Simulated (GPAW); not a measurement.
# TiS2 (P-3m1) in GPAW: reference runs

Reference runs on TiS2: the cell as given and a disturbed copy.

Program: GPAW 26.7.0. These are calculated values, not measurements. Logs are shortened: lines on timing, memory, paths and dates and some standing lists are left out, and cuts for length are marked. The log counts tension as positive stress, the text compression.

## (1) Starting point

It takes space group P-3m1 (No. 164, trigonal). The conventional cell has a = 3.412 Å, b = 3.412 Å, c = 5.695 Å, α = 90.00°, β = 90.00°, γ = 120.00°. Around Ti (site symmetry -3m) lie 6 S at 2.43 Å. S (site symmetry 3m) is surrounded by 3 Ti at 2.43 Å.

## (2) Single point, PBE

run.py

```python
from ase import Atoms
from ase.dft.bandgap import bandgap
from ase.io import write
from ase.units import GPa
from gpaw import GPAW, PW

atoms = Atoms(['Ti', 'S', 'S'],
              cell=[[3.412, 0.0, 0.0],
                    [-1.706, 2.9548786777, 0.0],
                    [0.0, 0.0, 5.695]],
              scaled_positions=[[0.0, 0.0, 0.0],
                                [0.6666666667, 0.3333333333, 0.75],
                                [0.3333333333, 0.6666666667, 0.25]],
              pbc=True)

calc = GPAW(mode=PW(600),
            xc='PBE',
            kpts={'size': (9, 9, 5), 'gamma': True},
            occupations={'name': 'fermi-dirac', 'width': 0.05},
            nbands=24,
            convergence={'density': 1e-05, 'energy': 1e-05},
            maxiter=150,
            txt='gpaw.txt')
atoms.calc = calc
energy = atoms.get_potential_energy()
forces = atoms.get_forces()
stress = atoms.get_stress()
calc.write('gs.gpw')
write('result.traj', atoms)
print(f'Energy: {energy:.6f} eV')
print('Forces (eV/A):')
print(forces.round(4))
print('Stress (GPa):', (stress / GPa).round(3))
print('Fermi level:', round(calc.get_fermi_level(), 4), 'eV')
print(f'Gap: {bandgap(calc)[0]:.4f} eV, direct: {bandgap(calc, direct=True)[0]:.4f} eV')
```

Potentials or basis: GPAW PAW data sets (gpaw-data 1.2.1), pw.

Run with:

```
$ OMP_NUM_THREADS=1 python run.py
```

gpaw.txt:

```text
__  _  _
 | _ |_)|_||  |
 |__||  | ||/\| - 26.7.0

Input parameters:
  mode=PW(ecut=600.0),
  convergence={'density': 1e-05, 'energy': 1e-05},
  kpts=MonkhorstPack(size=(9, 9, 5), gamma=True),
  maxiter=150,
  nbands=24,
  occupations=Occupations(name='fermi-dirac', width=0.05),
  xc=XC(name='PBE')

Diagonalizing LCAO Hamiltonian
Converting LCAO to pw mode

            S

         S

       Ti

Atoms  # Å, Bohr magnetons
|   | symbol |         x |        y |        z |    initial magnetic moments |
|---|--------|-----------|----------|----------|-----------------------------|
| 0 |     Ti |  0.000000 | 0.000000 | 0.000000 | ( 0.0000,  0.0000,  0.0000) |
| 1 |      S |  1.706000 | 0.984960 | 4.271250 | ( 0.0000,  0.0000,  0.0000) |
| 2 |      S | -0.000000 | 1.969919 | 1.423750 | ( 0.0000,  0.0000,  0.0000) |

Unit cell  # Å
| periodic |         x |        y |        z |  lengths |     angles |
|----------|-----------|----------|----------|----------|------------|
|      yes |  3.412000 | 0.000000 | 0.000000 | 3.412000 |  90.000000 |
|      yes | -1.706000 | 2.954879 | 0.000000 | 3.412000 |  90.000000 |
|      yes |  0.000000 | 0.000000 | 5.695000 | 5.695000 | 120.000000 |

Number of symmetries: 12
Symmetry operations  # r_c * U_cc + t_c -> r_c
|    | kind |            matrix            |
|----|------|------------------------------|
|  0 |  σ   |  1, 1, 0,  0,-1, 0,  0, 0, 1 |
|  1 |  S6  |  1, 1, 0, -1, 0, 0,  0, 0,-1 |
|  2 |  E   |  1, 0, 0,  0, 1, 0,  0, 0, 1 |
|  3 |  C2  |  1, 0, 0, -1,-1, 0,  0, 0,-1 |
|  4 |  C2  |  0, 1, 0,  1, 0, 0,  0, 0,-1 |
|  5 |  C3  |  0, 1, 0, -1,-1, 0,  0, 0, 1 |
|  6 |  S6  |  0,-1, 0,  1, 1, 0,  0, 0,-1 |
|  7 |  σ   |  0,-1, 0, -1, 0, 0,  0, 0, 1 |
|  8 |  σ   | -1, 0, 0,  1, 1, 0,  0, 0, 1 |
|  9 |  i   | -1, 0, 0,  0,-1, 0,  0, 0,-1 |
| 10 |  C3  | -1,-1, 0,  1, 0, 0,  0, 0, 1 |
| 11 |  C2  | -1,-1, 0,  0, 1, 0,  0, 0,-1 |

BZ-sampling:
  Number of BZ points: 405
  Number of IBZ points: 50

  Monkhorst-Pack size: [9, 9, 5]
  Monkhorst-Pack shift: [0, 0, 0]

K-points  # in reciprocal-cell coordinates
|     |                                coordinates |     weight |
|-----|--------------------------------------------|------------|
|   0 | (  0.00000000,   0.00000000,   0.00000000) | 0.00246914 |
|   1 | (  0.00000000,   0.00000000,   0.20000000) | 0.00493827 |
|   2 | (  0.00000000,   0.00000000,   0.40000000) | 0.00493827 |
|   3 | (  0.11111111,   0.00000000,  -0.40000000) | 0.01481481 |
|   4 | (  0.11111111,   0.00000000,  -0.20000000) | 0.01481481 |
|   5 | (  0.11111111,   0.00000000,   0.00000000) | 0.01481481 |
|   6 | (  0.11111111,   0.00000000,   0.20000000) | 0.01481481 |
|   7 | (  0.11111111,   0.00000000,   0.40000000) | 0.01481481 |
|   8 | (  0.22222222,  -0.11111111,   0.00000000) | 0.01481481 |
|   9 | (  0.22222222,  -0.11111111,   0.20000000) | 0.02962963 |
| ... |                                            |            |
|  49 | (  0.44444444,   0.44444444,   0.40000000) | 0.02962963 |

Plane wave coefficients: 1943
Cutoff: 600.0 eV

Spin-components: 1 (collinear spins)
Bands:           24
Projectors:      16
Spin-degeneracy: 2
Datatype:        complex128

Density:
  Valence electrons: 24.0
  Components: 1
  Grid points: [20 20 35]
  Charge: 0.0  # |e|

Potential:
  Grid points: [20 20 35]

species:
  Ti:
    name:    Titanium
    Z:       22.0
    valence: 12
    core:    10
    charge:  0.0  # [|e|]
    compensation charges:
      type: gauss
      rc: 0.38  # [Å]
      lmax: 2
    cutoffs:
      filter: 2.23  # [Å]
      core: 1.02  # [Å]
    projectors
    | kind |    occ | energy [eV] | rcut [Å] |
    |------|--------|-------------|----------|
    |   3s |  2.000 |     -62.623 |    1.270 |
    |   4s |  2.000 |      -4.466 |    1.270 |
    |   3p |  6.000 |     -38.862 |    1.058 |
    |   4p |  0.000 |      -1.466 |    1.058 |
    |   3d |  2.000 |      -4.258 |    1.058 |
    |    d |        |      22.953 |    1.058 |

    Using partial waves for Ti as LCAO basis

  S:
    name:    Sulfur
    Z:       16.0
    valence: 6
    core:    10
    charge:  0.0  # [|e|]
    compensation charges:
      type: gauss
      rc: 0.24  # [Å]
      lmax: 2
    cutoffs:
      filter: 1.77  # [Å]
      core: 1.66  # [Å]
    projectors
    | kind |    occ | energy [eV] | rcut [Å] |
    |------|--------|-------------|----------|
    |   3s |  2.000 |     -17.254 |    0.974 |
    |   3p |  4.000 |      -7.008 |    0.979 |
    |    s |        |       9.957 |    0.974 |
    |    p |        |      20.203 |    0.979 |
    |    d |        |       0.000 |    0.900 |

    Using partial waves for S as LCAO basis

Reference energy: -44939.254077  # eV

eigensolver:
  PPCG
  Converge bands: occupied
  niter=2

density mixing:
  MSR1-Mixer
  Pratt-step length: 0.05
  Maximum mixing coefficient: 0.75
  Old densities: 10
  SVD Regularization: 0.005
  Good broyden scale: 1.0
  Trust region scale: 1.0
  Backstep threshold: 4.0
  History deletion threshold: 6.0
  Fourier metric: weight=20.0, sigma=0.015

occupation numbers:
  Fermi-Dirac:
    width: 0.0500  # eV

poisson solver:
  ecut: 4800.0  # eV

xc functional:
  name: PBE with 2 nearest neighbor stencil

convergence criteria:
- Maximum integral of absolute [dens]ity change: 1e-05 electrons / valence electron
- Maximum [total energy] change in last 3 cyles: 1e-05 eV / valence electron
- Maximum integral of absolute [eigenst]ate change: 4e-08 eV^2 / valence electron
maximum number of iterations: 150

SCF iterations
|iter     | |      energy | eigst |  dens |
|---------|-|-------------|-------|-------|
|iter:   1| |  -19.530509 | +0.10 |       |
|iter:   2| |  -19.262537 | -2.01 | -1.04 |
|iter:   3| |  -18.705256 | -1.52 | -1.11 |
|iter:   4| |  -18.713844 | -2.88 | -1.55 |
|iter:   5| |  -18.727212 | -3.21 | -1.79 |
|iter:   6| |  -18.719396 | -3.55 | -2.01 |
|iter:   7| |  -18.718964 | -4.89 | -2.72 |
|iter:   8| |  -18.718981 | -6.09 | -3.47 |
|iter:   9| |  -18.718978c| -7.55c| -4.14 |
|iter:  10| |  -18.718979c| -7.83c| -4.79 |
|iter:  11| |  -18.718979c| -8.32c| -5.48c|

Converged in 11 steps
Energy contributions relative to reference atoms: (reference = -44939.254077)

Energy contributions:
  Kinetic:          19.296451
  Coulomb:         -21.933092
  Zero:              0.274394
  External:          0.000000
  Xc:              -16.354224
  Entropy:          -0.005017
  Spinorbit:         0.000000
  ----------------------------
  Free energy:     -18.721487
  Extrapolated:    -18.718979

dipole moment: (-5.456391, -9.450747, -18.214623)  # |e|*Ang

Fermi level: 5.862
Eigenvalues  # (at kpt = [0.000, 0.000, 0.000])
| band index |      eig [eV] | occ [0-2] |
|------------|---------------|-----------|
|          0 |       -51.787 |     2.000 |
|        ... |               |           |
|          2 |       -27.979 |     2.000 |
|          3 |       -27.979 |     2.000 |
|          4 |        -7.897 |     2.000 |
|          5 |        -6.220 |     2.000 |
|          6 |         0.530 |     2.000 |
|          7 |         3.092 |     2.000 |
[... 8 lines left out ...]
|         16 |         9.298 |     0.000 |
|         17 |        11.909 |     0.000 |
|        ... |               |           |
|         23 |        18.262 |     0.000 |

No gap
No difference between direct/indirect transitions

Forces  # eV/Ang
|       x |        y |        z |
|---------|----------|----------|
| 0.00000 |  0.00000 |  0.00000 |  # Ti   0
| 0.00000 | -0.00000 |  0.09587 |  # S    1
| 0.00000 |  0.00000 | -0.09587 |  # S    2

Stress tensor  # eV/Ang^3
|         x |         y |         z |
|-----------|-----------|-----------|
| -0.000442 |  0.000000 |  0.000000 |
|  0.000000 | -0.000442 |  0.000000 |
|  0.000000 |  0.000000 | -0.006423 |

# Writing to gs.gpw (mode='')
```

Run time: 42 s. Hardware: 1 thread of Arm Neoverse V1, shared host; peak memory 0.2 GiB.

What came out:

- Free energy: -18.7215 eV
- Pressure: 0.4 GPa
- Largest force: 0.096 eV/Å
- Band gap on the k mesh: none (metal or under the smearing width)

Forces on the atoms (eV/Å):
```
Ti   0.000  0.000  0.000
S    0.000  0.000  0.096
S    0.000  0.000 -0.096
```

## (3) Single point, PBE (atoms moved at random, drawn with an rms of 0.05 Å)

Edit run.py of step 2 so:

```diff
@@ -1,4 +1,3 @@
-from ase import Atoms
 from ase.dft.bandgap import bandgap
-from ase.io import write
+from ase.io import read, write
 from ase.units import GPa
@@ -6,10 +5,3 @@
 
-atoms = Atoms(['Ti', 'S', 'S'],
-              cell=[[3.412, 0.0, 0.0],
-                    [-1.706, 2.9548786777, 0.0],
-                    [0.0, 0.0, 5.695]],
-              scaled_positions=[[0.0, 0.0, 0.0],
-                                [0.6666666667, 0.3333333333, 0.75],
-                                [0.3333333333, 0.6666666667, 0.25]],
-              pbc=True)
+atoms = read('TiS2.xyz')
```

TiS2.xyz

```xyz
3
Lattice="3.4120000000 0.0000000000 0.0000000000 -1.7060000000 2.9548786777 0.0000000000 0.0000000000 0.0000000000 5.6950000000" Properties=species:S:1:pos:R:3 pbc="T T T"
Ti     0.0653739200     -0.0080609090     -0.0012756800
S      1.7165038420      0.9829433470      4.2681690050
S      0.0343434860      1.9488222697      1.4552832150
```

Potentials or basis: GPAW PAW data sets (gpaw-data 1.2.1), pw.

Run with:

```
$ OMP_NUM_THREADS=1 python run.py
```

It took 3 min on 1 thread of Arm Neoverse V1, shared host; peak memory 0.38 GiB.

The run converged. Its results:

| Property | Result |
| --- | --- |
| Free energy | -18.7099 eV |
| Pressure | -0.6 GPa |
| Largest force | 0.418 eV/Å |
| Band gap on the k mesh | none (metal or under the smearing width) |

Forces in eV/Å, atoms in the order of the input:
```
Ti  -0.065 -0.009  0.217
S    0.115 -0.047  0.195
S   -0.049  0.056 -0.412
```

Stress tensor (GPa, compression positive):
```
-0.70  0.20 -0.62
 0.20 -0.51  0.38
-0.62  0.38 -0.46
```

Levels at points of the mesh, in eV from the Fermi level:
| k point | band 8 | band 9 | band 10 | band 11 | band 12 | band 13 | band 14 | band 15 | band 16 | band 17 |
| --- | --- | --- | --- | --- | --- | --- | --- | --- | --- | --- |
| (0.00, 0.00, 0.00) | -2.69 | -2.67 | -0.02 | 0.04 | 0.06 | 0.56 | 0.58 | 0.89 | 3.33 | 3.41 |

(Continued in part 2 of 2.)
